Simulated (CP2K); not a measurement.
**ScB2 in CP2K: the effect of functional**

Crystal: ScB2.

```
Sc B
1.0
     3.15000    0.00000    0.00000
    -1.57500    2.72798    0.00000
     0.00000    0.00000    3.52000
Sc B
1 2
Direct
  0.00000 0.00000 0.00000
  0.66667 0.33333 0.50000
  0.33333 0.66667 0.50000
```

Alike in all runs:

| Quantity | Value |
| --- | --- |
| Program | CP2K 2026.2 |
| Task | atomic charges |
| Potentials or basis | POTENTIAL_UZH Sc GTH-PBE-q11, B GTH-PBE-q3; TZVP-MOLOPT-PBE-GTH basis |
| Density cutoff | 9184 eV |
| k mesh | 10 × 10 × 8 |
| Occupations | fermi-dirac, width 0.05 eV |
| Spin | no spin polarisation |

| functional | pressure (GPa) |
| --- | --- |
| LDA | -6.8 |
| PBEsol | ? |
| rev-vdW-DF2 | -2.9 |
| optB88-vdW | -1.8 |
| PW91 | -1.4 |
| SCAN | -1.7 |

Task: What does the run with functional PBEsol give?

Result: Pressure -4.5 GPa.

Caveats: the potentials were made for another functional, which shifts forces and pressure; the basis of atomic orbitals isn't converged, which shifts pressures, moduli and gaps.

Runs at the PBE level aren't shown here.

Timing: 6 timed runs behind this (inputs of 3 atoms) took 99 s to 4.9 min of wall time each (median 2.2 min), on one thread of Arm Neoverse V2. Launch command: `OMP_NUM_THREADS=1 cp2k.psmp -i scb2_charges.inp -o scb2_charges.out`. The hosts were shared with other jobs.
